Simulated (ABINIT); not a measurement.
Crystal: CrB2.

```
CELL_PARAMETERS angstrom
2.97000 0.00000 0.00000
-1.48500 2.57210 0.00000
0.00000 0.00000 3.07000
ATOMIC_POSITIONS crystal
Cr 0.00000 0.00000 0.00000
B 0.66667 0.33333 0.50000
B 0.33333 0.66667 0.50000
```

* Program: ABINIT 10.8.3 (patched build)
* Task: relaxation of cell and atoms
* Functional: PBEsol
* Potentials or basis: JTH PAW PBE v2.0
* Cutoff: 626 eV
* k mesh: 10 × 10 × 9
* Occupations: fermi-dirac, width 0.05 eV
* Spin: collinear spin, ferromagnetic start
* Starting moments: [3.0, 0.0, 0.0] μB

At the start: pressure -10.8 GPa; volume 7.82 Å³/atom.

How do energy, volume and symmetry change on relaxing?

Over 8 steps the energy falls by 17.5 meV/atom and the volume is 7.37 Å³/atom (-5.7 %); space group P6/mmm (No. 191, to 0.05 Å); moment 0.54 μB per cell.

The path:
```csv
step,energy change (eV),largest force (eV/Å),pressure (GPa),volume (Å³)
1,0.0000,0.0000,-10.75,23.45
2,-0.0364,0.0000,-3.20,22.69
3,-0.0439,0.0000,0.67,22.32
4,-0.0467,0.0000,0.77,22.24
5,-0.0518,0.0000,0.44,22.12
6,-0.0524,0.0000,0.45,22.06
7,-0.0525,0.0000,0.02,22.11
8,-0.0525,0.0000,0.00,22.11
```

Final structure:
```
Cr B
1.0
     2.96519    0.00000    0.00000
    -1.48260    2.56793    0.00000
     0.00000    0.00000    2.90317
Cr B
1 2
Direct
  0.00000 0.00000 0.00000
  0.66667 0.33333 0.50000
  0.33333 0.66667 0.50000
```

Caveat: the PAW data sets were made with another functional, which shifts forces and pressure a little; a cell with one magnetic atom can't hold antiferromagnetic order, which such compounds often take; the atomic spheres overlap.

Time and hardware: a run of the PBEsol cell relaxation behind this (3 atoms in its input) took 4.2 min (wall time) on 4 MPI ranks of Arm Neoverse V2. Launch command: `mpirun --bind-to none -np 4 abinit run.abi > log 2>&1`. The host was shared, so the time is rough.
